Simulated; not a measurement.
**WC: the effect of functional**

Crystal: WC.

```
CELL_PARAMETERS angstrom
0.00000 2.22154 2.22154
2.22154 0.00000 2.22154
2.22154 2.22154 0.00000
ATOMIC_POSITIONS crystal
W 0.00000 0.00000 0.00000
C 0.50000 0.50000 0.50000
```

Measurements of this composition are mostly on another form, of space group No. 187.

The cell isn't the ideal one: volume scaled by 1.04.

Alike in all runs:

* Program: an electronic-structure code
* Task: single point
* Potentials or basis: all-electron LAPW, scalar-relativistic
* Basis error allowed: 0.001 eV/atom
* k mesh: 10 × 10 × 10
* Occupations: fermi-dirac, width 0.05 eV
* Spin: no spin polarisation

```tsv
functional	cutoff	pressure (GPa)
LDA	327 eV (chosen from the basis error)	-28.1
PBEsol	326 eV (chosen from the basis error)	?
r2SCAN	327 eV (chosen from the basis error)	-18.2
```

What does the run with functional PBEsol give?

Pressure -22.6 GPa.

Wall times with 2 atoms in the input: PBEsol single point, 16 s; LDA single point, 22 s; r2SCAN single point, 24 s. They ran on one thread of AMD EPYC 7R43 (Zen 3). Each time covers all that its run computed. The hosts were shared with other jobs. The program was a development build.
